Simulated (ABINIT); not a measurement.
Crystal: SiC (Moissanite 3C).

```
Si C
1.0
     0.00000    2.17900    2.17900
     2.17900    0.00000    2.17900
     2.17900    2.17900    0.00000
Si C
1 1
Direct
  0.00000 0.00000 0.00000
  0.75000 0.75000 0.75000
```

Base run:

- Program: ABINIT 10.8.3 (patched build)
- Functional: PBE0
- Potentials or basis: SG15 NC PBE v1.2
- Cutoff: 816 eV
- k mesh: 8 × 8 × 8
- Occupations: fixed
- Spin: no spin polarisation

Its results: band gap on the k mesh 2.96 eV, indirect (least direct gap 6.44 eV).

Question: The run is repeated on the same cell with these changes: functional from PBE0 to PBE. What comes out?

Answer: Band gap on the k mesh 1.38 eV, indirect (least direct gap 4.53 eV).

PBE0 gives the wider gap, since exact exchange removes part of the self-interaction.

A k mesh can miss the band edges.

Wall-clock times with 2 atoms in the input: PBE single point, 1.8 s; PBE0 single point, 21 min. They ran on 8 MPI ranks of AMD EPYC 7R43 (Zen 3). This isn't a like-for-like benchmark. The hosts were shared, so the times are rough.
